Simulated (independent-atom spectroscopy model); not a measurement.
# NaSnN: calculated X-ray and electron spectroscopy data

Density 4.942 g/cm³ (from a cell in the Crystallography Open Database); formula mass 156 g/mol; mass fractions Na 14.8 %, Sn 76.2 %, N 9.0 %.

**Microprobe k-ratios.** Simulated microprobe data: single-scattering Monte Carlo (8000 tracks, Dirac elastic cross sections, Joy-Luo stopping), k-ratios against notional pure-element standards, absorption on the way out, no fluorescence or Coster-Kronig feeding. H to Be give no line. Absorption of lines under 1 keV comes from tables that are poor there, so their k-ratios are uncertain by tens of per cent; lines near an edge of the matrix are ill-defined too.

Beam 15 keV at normal incidence, take-off angle 52.5°.

```tsv
line	mass share (%)	k-ratio	k / mass fraction	escaping fraction	mean depth (nm)
Na Kα	14.8	0.0693	0.47	0.34	370
Sn Lα	76.2	0.701	0.92	0.93	320
N Kα	9.0	0.0852	0.95	0.46	390
```

**Electron backscattering and penetration.** Simulated by single-scattering Monte Carlo in a thick homogeneous target (6000 tracks per energy, so values carry statistical noise): Dirac partial-wave elastic cross sections of free atoms and continuous slowing down by the Joy-Luo formula, without straggling or secondary electrons. Tracks are followed down to 3 % of the beam energy or 100 eV, whichever is larger.

Beam tilt 0° from the normal.

```
beam (keV)  backscatter coefficient  mean exit energy / beam energy  depth holding 99 % of tracks (nm)  median deposition depth (nm)  radius holding 90 % of exits (nm)
         5                     0.31                            0.70                                210                            64                                110
        15                     0.34                            0.71                               1200                           360                                650
        20                     0.34                            0.71                               1900                           580                               1100
```

Run times: of two timed runs behind this (inputs of 6 atoms), the shorter took 0.47 s of wall time and the longer 1.5 s, on one thread of Intel Xeon at 2.6 GHz. The hosts were shared with other jobs, which can slow a run.
